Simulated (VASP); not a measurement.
# ZrO2 (Fm-3m) in VASP: single point with HSE06

Aim: the single point of ZrO2 with HSE06.

All numbers are computed with VASP 6.6.1; they aren't measurements. Logs are shortened: lines on timing, memory, paths and dates and some standing lists are left out, and cuts for length are marked.

## 1. Starting point

Symmetry: Fm-3m, No. 225, cubic system. Conventional cell: a = 5.066 Å, b = 5.066 Å, c = 5.066 Å, α = 90.00°, β = 90.00°, γ = 90.00°. Around Zr (site symmetry m-3m) lie 8 O at 2.19 Å. O (site symmetry -43m) has 4 Zr at 2.19 Å as nearest neighbours.

Measurements of this composition are mostly on another form, of space group No. 14.

## 2. Single point, HSE06

The input, POSCAR:

```
ZrO2
1.0
    0.0000000000      2.5328900000      2.5328900000
    2.5328900000      0.0000000000      2.5328900000
    2.5328900000      2.5328900000      0.0000000000
Zr O
1 2
Direct
    0.0000000000      0.0000000000      0.0000000000
    0.2500000000      0.2500000000      0.2500000000
    0.7500000000      0.7500000000      0.7500000000
```

The input, INCAR.step1:

```
PREC = Accurate
ENCUT = 520
EDIFF = 1E-5
ISMEAR = 0
SIGMA = 0.02
LREAL = F
LASPH = T
NELM = 100
ALGO = Normal
ISIF = 2
LWAVE = T
LCHARG = F
GGA = PE
```

The input, INCAR.step2:

```
PREC = Accurate
ENCUT = 520
EDIFF = 1E-6
ISMEAR = 0
SIGMA = 0.02
LREAL = F
LASPH = T
NELM = 100
ALGO = Normal
ISIF = 2
LWAVE = F
LCHARG = F
GGA = PE
LHFCALC = T
HFSCREEN = 0.2
PRECFOCK = Fast
ISTART = 1
```

The input, KPOINTS:

```
regular mesh
0
Gamma
  6 6 6
```

Potentials or basis: VASP PAW PBE potentials, release 64 (Zr_sv, O).

On the command line:

```
cat potpaw_PBE.64/Zr_sv/POTCAR potpaw_PBE.64/O/POTCAR > POTCAR
cp INCAR.step1 INCAR
mpirun -np 1 vasp_std > vasp.out
cp INCAR.step2 INCAR
mpirun -np 1 vasp_std > vasp.out
```

OUTCAR:

```text
PREC = Accurate
   ENCUT = 520
   EDIFF = 1E-6
   ISMEAR = 0
   LREAL = F
   LASPH = T
   NELM = 100
   ISIF = 2
   GGA = PE
   LHFCALC = T
   HFSCREEN = 0.2
   PRECFOCK = Fast
   ISTART = 1

 ion  position               nearest neighbor table
   1  0.000  0.000  0.000-   3 2.19   3 2.19   3 2.19   2 2.19   3 2.19   2 2.19   2 2.19   2 2.19

   2  0.250  0.250  0.250-   1 2.19   1 2.19   1 2.19   1 2.19
   3  0.750  0.750  0.750-   1 2.19   1 2.19   1 2.19   1 2.19

  LATTYP: Found a face centered cubic cell.
 ALAT       =     5.0657800000

  Lattice vectors:

 A1 = (   0.0000000000,   2.5328900000,   2.5328900000)
 A2 = (   2.5328900000,   0.0000000000,   2.5328900000)
 A3 = (   2.5328900000,   2.5328900000,   0.0000000000)

Analysis of symmetry for initial positions (statically):
=====================================================================
 Subroutine PRICEL returns:
 Original cell was already a primitive cell.

 Routine SETGRP: Setting up the symmetry group for a
 face centered cubic supercell.

 Subroutine GETGRP returns: Found 48 space group operations
 (whereof 48 operations were pure point group operations)
 out of a pool of 48 trial point group operations.

The static configuration has the point symmetry O_h .

Analysis of symmetry for dynamics (positions and initial velocities):
=====================================================================
 Subroutine PRICEL returns:
 Original cell was already a primitive cell.

 Routine SETGRP: Setting up the symmetry group for a
 face centered cubic supercell.

 Subroutine GETGRP returns: Found 48 space group operations
 (whereof 48 operations were pure point group operations)
 out of a pool of 48 trial point group operations.

The dynamic configuration has the point symmetry O_h .

 Subroutine INISYM returns: Found 48 space group operations
 (whereof 48 operations are pure point group operations),
 and found     1 'primitive' translations

----------------------------------------------------------------------------------------

                                     Primitive cell

  volume of cell :      32.4997
[... 86 lines left out ...]
   IBRION =     -1    ionic relax: 0-MD 1-quasi-New 2-CG
   NFREE  =      0    steps in history (QN), initial steepest desc. (CG)
   ISIF   =      2    stress and relaxation
   ISYM   =      3    0-nonsym 1-usesym 2-fastsym
   POTIM  = 0.5000    time-step for ionic-motion
   TEBEG  =    0.0;   TEEND  =   0.0 temperature during run
   PSTRESS=    0.0 pullay stress
   NELECT =      24.0000    total number of electrons
   NUPDOWN=      -1.0000    fix difference up-down
   EMIN   =  10.00;   EMAX   =-10.00  energy-range for DOS
   EFERMI =   0.00;   METHOD = LEGACY
   ISMEAR =     0;   SIGMA  =   0.02  broadening in eV -4-tet -1-fermi 0-gaus
   EFERMI_NEDOS =   21; number of points for ismear=-14 and -15
   IALGO  =     38    algorithm
   IMIX   =      1    mixing-type and parameters
     AMIX     =   0.40;   BMIX     =  1.00
     AMIX_MAG =   1.60;   BMIX_MAG =  1.00
  volume/ion in A,a.u.               =      10.83        73.11
  Fermi-wavevector in a.u.,A,eV,Ry     =   1.479741  2.796304 29.791754  2.189632
  Thomas-Fermi vector in A             =   2.593861
   LORBIT       =      0    0 simple, 1 ext, 2 COOP (PROOUT), +10 PAW based schemes
   GGA     = PE    functional components
   LHFCALC =     T    Hartree Fock is set to
   PRECFOCK=fast      Normal, Fast or Accurate (Low or Medium for compatibility)
   ENCUT4O =  -1.0   cutoff for four orbital integrals eV
   NKREDX  =     1    reduce k-point grid by
   NKREDY  =     1    reduce k-point grid by
   NKREDZ  =     1    reduce k-point grid by
   AEXX    =    0.2500 exact exchange contribution
   HFSCREEN=    0.2000 screening length (either q_TF or 0.3 A-1)
   HFSCREENC=   0.2000 screening length for correlation (either q_TF or 0.3 A-1)
   ENCUTFOCK=  -1.0 apply spherical cutoff to Coloumb kernel
   IVDW    =     0    specifies the selected vdW correction
   LEPSILON=     F    determine dielectric tensor
   LRPA    =     F    only Hartree local field effects (RPA)
 non-spin polarized calculation
 Gauss-broadening in eV      SIGMA  =   0.02
  energy-cutoff  :      520.00
  volume of cell :       32.50
 maximum number of plane-waves:       893
 NGX is ok and might be reduce to    28
  NGX = 16; NGY = 16; NGZ = 16

 number of electron      23.9999991 magnetization

 Free energy of the ion-electron system (eV)
  ---------------------------------------------------
  ext. energy  EPLUGINS =         0.00000000
  ---------------------------------------------------
  free energy    TOTEN  =       -34.64707760 eV

  energy without entropy =      -34.64707760  energy(sigma->0) =      -34.64707760

 E-fermi :   6.6368     XC(G=0):  -9.7018

 val. band max:        6.3739061681   @ k =   0.5000   0.5000   0.0000
 cond. band min:      11.4109964948   @ k =   0.0000   0.0000   0.0000
 fundamental gap:      5.0370903268
 Fermi energy:         6.6367826345

 k-point     1 :       0.0000    0.0000    0.0000
  band No.  band energies     occupation
      1     -44.5100      2.00000
      2     -20.9058      2.00000
      3     -20.9058      2.00000
      4     -20.9058      2.00000
      5     -13.6036      2.00000
      6     -10.8365      2.00000
[... 281 lines left out ...]
      3     -21.3215      2.00000
      4     -21.1297      2.00000
      5     -11.8946      2.00000
      6     -11.3958      2.00000
[... 8 lines left out ...]
     15      14.2229      0.00000
     16      14.9001      0.00000

------------------------ aborting loop because EDIFF is reached ----------------------------------------

  FORCE on cell =-STRESS in cart. coord.  units (eV):
  Direction    XX          YY          ZZ          XY          YZ          ZX
  --------------------------------------------------------------------------------------
  -------------------------------------------------------------------------------------
  Total        0.2193003      0.2193003      0.2193003      0.0000000      0.0000000     -0.0000000
  in kB       10.8111214     10.8111214     10.8111214      0.0000000      0.0000000     -0.0000000
  external PRESSURE =      10.8111214 kB  Pullay stress =       0.0000000 kB

 VOLUME and BASIS-vectors are now :
 -----------------------------------------------------------------------------
  energy-cutoff  :      520.00
  volume of cell :       32.50
      direct lattice vectors                 reciprocal lattice vectors
     0.000000000  2.532890000  2.532890000    -0.197402967  0.197402967  0.197402967
     2.532890000  0.000000000  2.532890000     0.197402967 -0.197402967  0.197402967
     2.532890000  2.532890000  0.000000000     0.197402967  0.197402967 -0.197402967

 POSITION                                       TOTAL-FORCE (eV/Angst)
 -----------------------------------------------------------------------------------
      0.00000      0.00000      0.00000        -0.000000      0.000000      0.000000
      1.26645      1.26645      1.26645         0.000000      0.000000      0.000000
      3.79934      3.79934      3.79934        -0.000000     -0.000000     -0.000000
 -----------------------------------------------------------------------------------
    total drift:                                0.000000      0.000001      0.000001

  FREE ENERGIE OF THE ION-ELECTRON SYSTEM (eV)
  ---------------------------------------------------
  free  energy   TOTEN  =       -34.6470775988 eV

  energy  without entropy=      -34.6470775988  energy(sigma->0) =      -34.64707760
```

OUTCAR.step1:

```text
PREC = Accurate
   ENCUT = 520
   EDIFF = 1E-5
   ISMEAR = 0
   LREAL = F
[... 521 lines left out ...]
      0.00000      0.00000      0.00000        -0.000000     -0.000000     -0.000000
      1.26645      1.26645      1.26645         0.000000      0.000000      0.000000
      3.79934      3.79934      3.79934        -0.000000     -0.000000     -0.000000
 -----------------------------------------------------------------------------------
    total drift:                                0.000000      0.000000      0.000000

  FREE ENERGIE OF THE ION-ELECTRON SYSTEM (eV)
  ---------------------------------------------------
  free  energy   TOTEN  =       -28.5424298065 eV

  energy  without entropy=      -28.5424298065  energy(sigma->0) =      -28.54242981
```

OSZICAR.step1:

```text
N       E                     dE             d eps       ncg     rms          rms(c)
DAV:   1     0.193557246644E+03    0.19356E+03   -0.14567E+04   512   0.155E+03
DAV:   2    -0.278196412571E+02   -0.22138E+03   -0.21816E+03   672   0.391E+02
DAV:   3    -0.346358696973E+02   -0.68162E+01   -0.68119E+01   744   0.708E+01
DAV:   4    -0.348459643779E+02   -0.21009E+00   -0.21004E+00   728   0.930E+00
DAV:   5    -0.348505366068E+02   -0.45722E-02   -0.45722E-02   672   0.115E+00    0.249E+01
DAV:   6    -0.285996044590E+02    0.62509E+01   -0.35577E+01   568   0.471E+01    0.100E+01
DAV:   7    -0.285654445741E+02    0.34160E-01   -0.13479E+00   720   0.952E+00    0.629E+00
DAV:   8    -0.285410240438E+02    0.24421E-01   -0.15643E-01   648   0.426E+00    0.441E-01
DAV:   9    -0.285414442867E+02   -0.42024E-03   -0.17463E-02   696   0.920E-01    0.304E-01
DAV:  10    -0.285424833970E+02   -0.10391E-02   -0.54676E-03   608   0.733E-01    0.155E-01
DAV:  11    -0.285424931502E+02   -0.97532E-05   -0.18845E-03   648   0.360E-01    0.150E-01
DAV:  12    -0.285424283903E+02    0.64760E-04   -0.34070E-04   560   0.150E-01    0.732E-03
DAV:  13    -0.285424298065E+02   -0.14162E-05   -0.17559E-05   480   0.318E-02
   1 F= -.28542430E+02 E0= -.28542430E+02  d E =-.810768E-62
```

It took 15 min on 1 thread of Intel Xeon Platinum 8488C (Sapphire Rapids), shared host; peak memory 0.26 GiB.

What came out:

```
Free energy            : -34.6471 eV
Pressure               : 1.1 GPa
Band gap on the k mesh : 5.04 eV, indirect (least direct gap 5.45 eV)
```

Levels at points of the mesh, in eV from the valence-band top:
```
           k point  band 10  band 11  band 12  band 13  band 14  band 15
(0.00, 0.00, 0.00)    -0.59    -0.59    -0.59     5.04     5.04     8.25
(0.50, 0.00, 0.00)    -2.73    -1.83    -1.83     5.74     5.74     7.95
(0.50, 0.50, 0.00)    -1.63    -1.63     0.00     5.45     6.63     7.66
```

Caveat: the PAW data sets were made with another functional, which shifts forces and pressure a little. A k mesh can miss the band edges.
